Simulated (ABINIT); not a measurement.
# CdS (Hawleyite) (F-43m) in ABINIT: settings compared, part 2 of 2

ABINIT 10.8.3 (patched build).

## Step 4: Band structure, BLYP

File run.abi:

```
# Datasets: ground state, then fixed potential
ndtset 2

# Pseudopotentials
pp_dirpath "./"
pseudos "Cd.GGA_PBE-JTH.xml, S.GGA_PBE-JTH.xml"

# Structure
acell 3*1.0
rprim
     0.0000000000     5.5113862425     5.5113862425
     5.5113862425     0.0000000000     5.5113862425
     5.5113862425     5.5113862425     0.0000000000
ntypat 2
znucl 48 16
natom 2
typat 1 2
xred
     0.0000000000     0.0000000000     0.0000000000
     0.7500000000     0.7500000000     0.7500000000

# Plane-wave basis
ecut 22.0
pawecutdg 44.0

# Exchange and correlation
ixc -106131

# Bands and occupations
occopt 3
tsmear 0.05 eV

# SCF cycle
nstep 100

# Output
iomode 3
prtwf 0
prteig 0
prtebands 0
enunit 1
prtden1 1

# Dataset 1
kptopt1 1
ngkpt1 8 8 8
nshiftk1 1
shiftk1 0.0 0.0 0.0
nband1 13
tolvrs1 1.0e-9

# Dataset 2: bands along G-X-W-K-G-L-U-W-L-K
iscf2 -2
getden2 1
nband2 19
nbdbuf2 4
tolwfr2 1.0e-11
kptopt2 -9
ndivsm2 8
prteig2 1
kptbounds2
     0.0000000000     0.0000000000     0.0000000000
     0.5000000000     0.0000000000     0.5000000000
     0.5000000000     0.2500000000     0.7500000000
     0.3750000000     0.3750000000     0.7500000000
     0.0000000000     0.0000000000     0.0000000000
     0.5000000000     0.5000000000     0.5000000000
     0.6250000000     0.2500000000     0.6250000000
     0.5000000000     0.2500000000     0.7500000000
     0.5000000000     0.5000000000     0.5000000000
     0.3750000000     0.3750000000     0.7500000000
```

Potentials or basis: JTH PAW PBE v2.0.

On the command line:

```bash
> abinit run.abi > log 2>&1
```

run.abo:

```text
.Version 10.8.3 of ABINIT
 DATASET    1 : space group F-4 3 m (#216); Bravais cF (face-center cubic)
================================================================================
 Values of the parameters that define the memory need for DATASET  1.
     intxc =       0    ionmov =       0      iscf =      17    lmnmax =      18
     lnmax =       6     mgfft =      36  mpssoang =       3    mqgrid =    3001
     natom =       2  nloc_mem =       2    nspden =       1   nspinor =       1
    nsppol =       1      nsym =      24    n1xccc =       1    ntypat =       2
    occopt =       3   xclevel =       2
       mpw =        1666          nfft =       46656          nkpt =          29
 PAW method is used; the additional fine FFT grid is defined by:
   mgfftf=        48    nfftf =    110592
================================================================================
================================================================================

 DATASET    2 : space group F-4 3 m (#216); Bravais cF (face-center cubic)
================================================================================
 Values of the parameters that define the memory need for DATASET  2.
     intxc =       0    ionmov =       0      iscf =      -2    lmnmax =      18
     lnmax =       6     mgfft =      36  mpssoang =       3    mqgrid =    3001
     natom =       2  nloc_mem =       2    nspden =       1   nspinor =       1
    nsppol =       1      nsym =      24    n1xccc =       1    ntypat =       2
    occopt =       3   xclevel =       2
       mpw =        1673          nfft =       46656          nkpt =         139
 PAW method is used; the additional fine FFT grid is defined by:
   mgfftf=        48    nfftf =    110592
================================================================================
================================================================================

--------------------------------------------------------------------------------
------------- Echo of variables that govern the present computation ------------
--------------------------------------------------------------------------------
 -outvars: echo values of preprocessed input variables --------
            acell      1.0000000000E+00  1.0000000000E+00  1.0000000000E+00 Bohr
              amu      1.12411000E+02  3.20660000E+01
             ecut      2.20000000E+01 Hartree
           enunit           1
[... 1448 lines left out ...]
 Eigenvalues (   eV  ) for nkpt= 139  k points:
 kpt#   1, nband= 19, wtk=  1.00000, kpt=  0.0000  0.0000  0.0000 (reduced coord)
  -8.41963   -3.81076   -3.81076   -3.81076   -3.34076   -3.34076    3.95881    3.95881
   3.95881    5.02922   10.49955   10.49955   10.49955   15.32099   15.45192   15.45192
  17.35122   17.35122   17.35122
 kpt#   2, nband= 19, wtk=  1.00000, kpt=  0.0217  0.0000  0.0217 (reduced coord)
  -8.41703   -3.80950   -3.80941   -3.80941   -3.34131   -3.34037    3.89632    3.94809
   3.94809    5.09552   10.47385   10.51368   10.51368   15.35174   15.37901   15.45441
  17.36838   17.36838   17.39084
 kpt#   3, nband= 19, wtk=  1.00000, kpt=  0.0435  0.0000  0.0435 (reduced coord)
  -8.40926   -3.80569   -3.80537   -3.80537   -3.34292   -3.33919    3.74115    3.91632
   3.91632    5.26191   10.39944   10.55592   10.55592   15.14746   15.46171   15.48394
  17.41976   17.41984   17.48738
 kpt#   4, nband= 19, wtk=  1.00000, kpt=  0.0652  0.0000  0.0652 (reduced coord)
  -8.39646   -3.79925   -3.79869   -3.79869   -3.34553   -3.33726    3.54065    3.86466
   3.86466    5.48035   10.28378   10.62552   10.62552   14.84761   15.47420   15.67470
  17.50511   17.50512   17.60543
 kpt#   5, nband= 19, wtk=  1.00000, kpt=  0.0870  0.0000  0.0870 (reduced coord)
[... 525 lines left out ...]
   2.61792    8.29877    9.62919   12.02664   12.48094   13.88908   15.73442   17.91833
  18.91271   19.33728   19.51595
 kpt# 137, nband= 19, wtk=  1.00000, kpt=  0.3929  0.3929  0.7143 (reduced coord)
  -7.89022   -3.62424   -3.54392   -3.41175   -3.30482   -2.78259    0.00900    1.48378
   2.55223    8.28747    9.55512   12.20865   12.66766   13.69343   15.76047   18.05211
  19.08326   19.21777   19.60242
 kpt# 138, nband= 19, wtk=  1.00000, kpt=  0.3839  0.3839  0.7321 (reduced coord)
  -7.88324   -3.61885   -3.53222   -3.42038   -3.30135   -2.77381    0.01825    1.45107
   2.49335    8.25753    9.46860   12.39454   12.83592   13.55463   15.82311   18.09554
  19.02631   19.08694   19.45122
 kpt# 139, nband= 19, wtk=  1.00000, kpt=  0.3750  0.3750  0.7500 (reduced coord)
  -7.87876   -3.61450   -3.52333   -3.42874   -3.29699   -2.77315    0.01916    1.46121
   2.44290    8.21923    9.36893   12.52622   12.97907   13.51783   15.92376   18.03200
  18.84639   19.08555   19.44708

== END DATASET(S) ==============================================================
================================================================================

 -outvars: echo values of variables after computation  --------
            acell      1.0000000000E+00  1.0000000000E+00  1.0000000000E+00 Bohr
           etotal1    -5.7814518573E+01
            fcart1     1.5267513384E-30  1.5267513384E-30 -4.5802540153E-30
                      -1.5267513384E-30 -1.5267513384E-30  4.5802540153E-30
            rprim      0.0000000000E+00  5.5113862425E+00  5.5113862425E+00
                       5.5113862425E+00  0.0000000000E+00  5.5113862425E+00
                       5.5113862425E+00  5.5113862425E+00  0.0000000000E+00
           strten1    -2.1067013556E-04 -2.1067013556E-04 -2.1067013556E-04
                       0.0000000000E+00  0.0000000000E+00  0.0000000000E+00
           xangst      0.0000000000E+00  0.0000000000E+00  0.0000000000E+00
                       4.3747499971E+00  4.3747499971E+00  4.3747499971E+00
             xred      0.0000000000E+00  0.0000000000E+00  0.0000000000E+00
                       7.5000000000E-01  7.5000000000E-01  7.5000000000E-01
 Calculation completed.
```

Results:

```
Free energy                                           : -1573.2132 eV
Pressure                                              : 6.2 GPa
Band gap on the k mesh                                : 1.07 eV, direct
Band gap along the path                               : 1.07 eV, direct
Valence electrons inside the program's atomic spheres : Cd 10.49; S 3.61
```

Levels at the corners of the path, in eV from the valence-band top:
```csv
point,band 7,band 8,band 9,band 10,band 11,band 12
Γ,0.00,0.00,0.00,1.07,6.54,6.54
X,-3.96,-1.86,-1.86,3.65,4.31,9.22
W,-3.91,-2.24,-2.16,5.29,5.53,7.23
K,-3.94,-2.50,-1.52,4.26,5.41,8.57
Γ,0.00,0.00,0.00,1.07,6.54,6.54
L,-4.38,-0.75,-0.75,2.95,7.03,7.03
U,-3.94,-2.50,-1.52,4.26,5.41,8.57
W,-3.91,-2.24,-2.16,5.29,5.53,7.23
L,-4.38,-0.75,-0.75,2.95,7.03,7.03
K,-3.94,-2.50,-1.52,4.26,5.41,8.57
```

Caveat: the PAW data sets were made with another functional, which shifts forces and pressure a little.

## Step 5: Equation of state, rPW86PBE

File run.abi:

```
# Datasets: one volume each
ndtset 7
getwfk -1
scalecart1 3*0.9795861087
scalecart2 3*0.9864848297
scalecart3 3*0.9932883884
scalecart4 3*1.0000000000
scalecart5 3*1.0066227096
scalecart6 3*1.0131594038
scalecart7 3*1.0196128224

# Pseudopotentials
pp_dirpath "./"
pseudos "Cd.GGA_PBE-JTH.xml, S.GGA_PBE-JTH.xml"

# Structure
acell 4.1245538547 4.1245538547 4.1245538547 Angstrom
rprim
     0.0000000000     0.7071067812     0.7071067812
     0.7071067812     0.0000000000     0.7071067812
     0.7071067812     0.7071067812     0.0000000000
ntypat 2
znucl 48 16
natom 2
typat 1 2
xred
     0.0000000000     0.0000000000     0.0000000000
     0.7500000000     0.7500000000     0.7500000000

# Plane-wave basis
ecut 22.0
pawecutdg 44.0

# k points
kptopt 1
ngkpt 8 8 8
nshiftk 1
shiftk 0.0 0.0 0.0

# Exchange and correlation
ixc -144130

# Bands and occupations
nband 13
occopt 3
tsmear 0.00183747

# SCF cycle
nstep 100
tolvrs 1.0e-9

# Output
iomode 3
prtwf 1
prtden 0
prteig 0
prtebands 0
enunit 2
```

On the command line:

```bash
> abinit run.abi > log 2>&1
```

It converged, with:

- Equilibrium volume: 27.11 Å³/atom (rough: see the caveat)
- Bulk modulus: 49 GPa (rough)

Energy against volume, from the lowest point:
```tsv
volume (Å³/atom)	energy (meV/atom)
23.319	104.07
23.815	74.50
24.312	50.51
24.808	31.54
25.304	17.08
25.800	6.72
26.296	0.00
```

Caveat: pressures at fixed basis lie under the slope of the energies; the minimum lies near or beyond the end of the volumes run; the PAW data sets were made with another functional, which shifts forces and pressure a little.

## Step 6: The runs side by side

| task | level | gap on the mesh (eV) | pressure (GPa) |
| --- | --- | --- | --- |
| band structure | HCTH407 | 1.64 | 5.2 |
| band structure | BLYP | 1.07 | 6.2 |
| equation of state | rPW86PBE | - | - |

Alike in all rows: potentials or basis JTH PAW PBE v2.0; no spin polarisation; cell as given; k mesh 8 × 8 × 8; cutoff (eV) 599; smearing fermi-dirac 0.05 eV.

Caveats: the PAW data sets were made with another functional, which shifts forces and pressure a little; pressures at fixed basis lie under the slope of the energies (some runs); the minimum lies near or beyond the end of the volumes run (some runs).

Total energies depend on the potentials used, so only differences within one code and one set of settings carry meaning.
